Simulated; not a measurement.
PbO (Litharge):

```
Pb O
1.0
     3.99000    0.00000    0.00000
     0.00000    3.99000    0.00000
     0.00000    0.00000    5.01000
Pb O
2 2
Direct
  0.50000 0.00000 0.76000
  0.00000 0.50000 0.24000
  0.50000 0.50000 0.00000
  0.00000 0.00000 0.00000
```

Base run:

```yaml
Program: an electronic-structure code
Functional: PBE
Potentials_or_basis: NC
Cutoff: "1240 eV (not typed: the program's choice for these potentials)"
k_mesh: 7 × 7 × 6
Occupations: fermi-dirac, width 0.05 eV
Spin: no spin polarisation
```

Its results: band gap on the k mesh 1.42 eV, indirect (least direct gap 2.39 eV); pressure 3.0 GPa; largest force 0.008 eV/Å.

Task: The run is repeated on the same cell with these changes: potentials or basis from NC to SSSP efficiency PAW; cutoff from 1240 eV (not typed: the program's choice for these potentials) to 680 eV. What comes out?

Result: Band gap on the k mesh 1.41 eV, indirect (least direct gap 2.36 eV); pressure 3.6 GPa; largest force 0.088 eV/Å.

Caveats: the k mesh misses the band edges, so the gap on the mesh is wider than the one along the path; spin-orbit coupling is left out, which as a rule narrows the gap of such compounds by several tenths of an eV.

Time and hardware: of two timed runs behind this (PBE band structure; inputs of 4 atoms), the shorter took 13 s of wall time and the longer 50 s, on 2 threads of Arm Neoverse V2. The hosts were shared, so the times are rough. The program was a development build.
